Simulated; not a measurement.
Crystal: Cr2C.

```
CELL_PARAMETERS angstrom
2.81554 0.00000 0.00000
-1.40777 2.43833 0.00000
0.00000 0.00000 4.23092
ATOMIC_POSITIONS crystal
Cr 0.33333 0.66667 0.75329
Cr 0.66667 0.33333 0.24671
C 0.00000 0.00000 0.50000
```

The cell comes from a database or a generator and needn't be the stable form of this composition.

Below is the output of the program for this cell. Logs are shortened: lines on timing, memory, paths and dates and some standing lists are left out, and cuts for length are marked.

```text
Warning: RAYON_NUM_THREADS=2 ignored (pool sized by the plan → 2); use --threads N
scf.n_extra_bands = 7 over 16 filled bands (N_el = 32.0): the run solves 23 bands
Engine: dft, aarch64-unknown-linux-gnu
Pseudopotentials: kind: paw
Pseudopotential: Cr, paw, valence charge 14, recommended cutoff 420 eV (normal), Cr.paw
Pseudopotential: C, paw, valence charge 4, recommended cutoff 420 eV (normal), C.paw
Functional definition: SPW92
  exchange = slater_x
  correlation = pw_c
Crystal: 3 atoms, lattice volume = 29.046 Å³
Basis set: ecut = 420 eV, 579 PW (Γ)
Bands: 23, of which v1, the nominal top of the filled ones, is band 16 counted from 1 (15 counted from 0)
Symmetry: 12 space group operations
Space group: P-3m1 (ITA 164), of the structure as read, at distance tolerance 3.1e-5 Å
Magnetic group: BNS 164.85 (UNI 1315), of the structure as read, at distance tolerance 3.1e-5 Å
k-points: 84 of 726
Non-local potential: Cr, projectors of the file, l = 0: 3, l = 1: 2, l = 2: 3, l = 3: 1
Non-local potential: C, projectors of the file, l = 0: 2, l = 1: 2, l = 2: 1
PAW form: soft (Blöchl's): semilocal exchange-correlation on the pseudo side does not see the compensation charge
PAW frozen core: Cr, regenerated for the run's functional, and the local potential with it (the file was generated under x = pbe(κ = 0.804, μ = 0.2195149727645171), c = pbe(β = 0.06672455060314922))
PAW frozen core: C, regenerated for the run's functional, and the local potential with it (the file was generated under x = pbe(κ = 0.804, μ = 0.2195149727645171), c = pbe(β = 0.06672455060314922))
PAW one-centre angular grid: Cr, 590 points (default); XC on 64 Gauss nodes
PAW one-centre angular grid: C, 110 points (default); XC on 64 Gauss nodes
Initial density: superposition of atomic densities (chi_scale 0.1, normalization cell, long waves kept (reshape's long-wave potential 0.02 eV rms))
Starting moments: Σ|m| = 6 μB on 2 of 3 sites
Initial wavefunctions: pseudopotential atomic-orbital guess
Functional: x = slater, c = lda
SCF iter   1: F=—  HF=-6898.112128 eV  |F-HF|=—  |Δ(HF+E_count)|=         —  Δρ=3.15e-1 (↑3.15e-1 ↓1.28e-1)  dr2=1.99e1  dr2_m=1.10e1  M=0.298 μB ∫|m|=0.346 μB  β_m=0.30  ethr=3.10e-3  ⟨swp⟩=3.7  Hψ=13639  notcnv=0
Mixer restart at iter 1: flushing history
preconditioner: auto → none  [metal: Δε(μ)=0.004 eV  Ē_g=8.408 eV  σ=0.050 eV  W_gap=0.02  n_scr=8 (ndim 8)  ℏωp=27.6 eV  f_vac=0.000  D(μ)=2.09/eV (n_scr^D=22)  sad-step TF]
[... 14 lines left out ...]
NSCF: frozen V_eff on 129 k-points
SCF converged after 12 iterations
Magnetization: 0.0000 μB (16.0000 up, 16.0000 down)
Absolute magnetization: 0.0000 μB (∫|ρ↑−ρ↓|, with the PAW one-centre terms)
Spin contamination: 0.0000 ħ² per cell (⟨S²⟩ above its minimum at these occupations)
Per-site moments (μB) at R_I (Å): [(1.2076591564168513e-6, 0.8031439721408864), (1.2076591563712348e-6, 0.8031439721408863), (-1.001050343341616e-6, 0.8031439721408863)]
Free energy (F): -6889.455681 eV
Harris-Foulkes:  -6889.455681 eV  (|F-HF|=2.34e-10)
Internal energy: -6889.438908 eV  (E = F + TS)
E sigma→0 (E₀):  -6889.447295 eV
Entropy (-TS):   -0.016772 eV (-5.591 meV/atom)
Fermi energy:    17.790694 eV
--- Per-component energies (eV) ---
  E_band       = -301.502581
  E_kinetic    = 778.522076
  E_local      = -2610.624698  (includes V_loc(G=0)·N_el)
  E_nonlocal   = 193.402823
  E_hartree    = 1120.387791
  E_xc         = -327.370838
  E_vxc        = -418.094020  (∫ρ·V_xc dr)
  E_paw        = -2372.159585  (= ΣΔE_a)
  E_vpaw       = -485.485932  (= ΣTr[D̂ρ^β])
  E_aug_tail   = 0.000696  (compensation charges beyond the density's cutoff)
  E_ewald      = -3672.390257
  E_core_change = 0.793082  (= ΣΔE_core)
  E_smearing   = -0.016772  (= −TS)
  E_closure    = 0.000000  (closes the sum)
  Σ components = -6889.455681   (vs F -6889.455681, Δ=0.00e0)
--- Forces (eV/Å), atoms counted from 1 ---
  atom   1  Cr     0.00000000     0.00000000    -0.36241504
  atom   2  Cr     0.00000000    -0.00000000     0.36241504
  atom   3  C     -0.00000000    -0.00000000     0.00000000
  max |Σ_I F_I| component: 5.55e-17 eV/Å
--- Stress (GPa, compression-positive) ---
      -12.396069       0.000000      -0.000000
        0.000000     -12.396069      -0.000000
       -0.000000      -0.000000     -11.811624
  P = ⅓ Tr σ = -12.2013 GPa (-122.013 kbar)
--- Band table (eV; the first three rows and the last of 168) ---
  k-point 0 ↑: bands = ["-53.6112", "-53.4937", "-25.5694", "-25.1683", "-25.1683", "-25.0762", "-25.0762", "-24.9718", "4.2830", "11.1441", "13.8523", "13.8523", "15.4723", "16.9155", "16.9155", "16.9711", "17.0152", "17.0152", "18.1725", "18.1725", "20.2719", "23.8812", "23.8812"]
  k-point 1 ↑: bands = ["-53.6034", "-53.5016", "-25.5307", "-25.1622", "-25.1622", "-25.0823", "-25.0823", "-25.0130", "4.3866", "10.9135", "13.7763", "13.7763", "15.4981", "16.7417", "16.7417", "16.8273", "17.2197", "17.2197", "18.3663", "18.3663", "20.7672", "23.6708", "23.6708"]
  k-point 2 ↑: bands = ["-53.5820", "-53.5232", "-25.4244", "-25.1457", "-25.1457", "-25.1245", "-25.0988", "-25.0988", "4.6118", "10.4388", "13.6442", "13.6442", "15.6618", "16.4364", "16.4364", "16.5155", "17.7705", "17.7705", "18.5690", "18.5690", "21.7137", "23.2391", "23.2391"]
  k-point 83 ↓: bands = ["-53.5063", "-53.5062", "-25.4732", "-25.4719", "-25.3368", "-25.3230", "-25.0770", "-25.0766", "6.7475", "11.5805", "12.1303", "13.0416", "15.8718", "15.9168", "16.1096", "17.3883", "18.1994", "18.4180", "19.7523", "20.0468", "21.4307", "21.6978", "24.2832"]
```

Q: What input gives this log?

A: Band structure with LDA, collinear spin, ferromagnetic start. The files as run (others can give the same):

input.yaml
```yaml
crystal:
  lattice:
    - [2.815536182, 0.0, 0.0]
    - [-1.407768091, 2.4383258589, 0.0]
    - [0.0, 0.0, 4.23091597]
  atoms:
    - { symbol: Cr, position: [0.3333333333, 0.6666666667, 0.7532927], spin: 3.0 }
    - { symbol: Cr, position: [0.6666666667, 0.3333333333, 0.2467073], spin: 3.0 }
    - { symbol: C, position: [0.0, 0.0, 0.5] }
hamiltonian:
  xc: lda
  pseudopotentials: { kind: paw }
magnetization:
  spin_polarized: true
kpoints:
  mp_grid: { grid: [11, 11, 6] }
  band_path:
    path:
      - [[0.0, 0.0, 0.0], [0.5, 0.0, 0.0], [0.3333333333, 0.3333333333, 0.0], [0.0, 0.0, 0.0], [0.0, 0.0, 0.5], [0.5, 0.0, 0.5], [0.3333333333, 0.3333333333, 0.5], [0.0, 0.0, 0.5]]
      - [[0.5, 0.0, 0.5], [0.5, 0.0, 0.0]]
      - [[0.3333333333, 0.3333333333, 0.0], [0.3333333333, 0.3333333333, 0.5]]
    npoints: 14
scf:
  occupations: { method: fermi_dirac, width: 0.05 }
  n_extra_bands: 7
output:
  forces: true
  stress: true
  eigenvalues: true
  fatbands: true
  write_density: true
  write_potential: true
  elf: true
  volumetric_format: npy
```

Potentials or basis: built-in PAW.
Launch:
```sh
$ dft run input.yaml --threads 2 --pin off --max-ram 5632MiB --backend cpu --events-out ev --progress --plain --runs-dir out
```

Caveat: the starting moments collapsed, and a magnetic state may lie lower; the pressure holds a Pulay correction of +0.4 GPa for the finite cutoff; the PAW data sets come from PBE, with cores solved anew for the run's functional, which leaves a small shift of forces and pressure; the starting moments weren't kept.

The LDA band structure behind this (3 atoms in its input) took 9.3 s of wall time on 2 threads of Arm Neoverse V2, with a peak memory of 0.38 GiB. The host was shared, and the program was a development build.
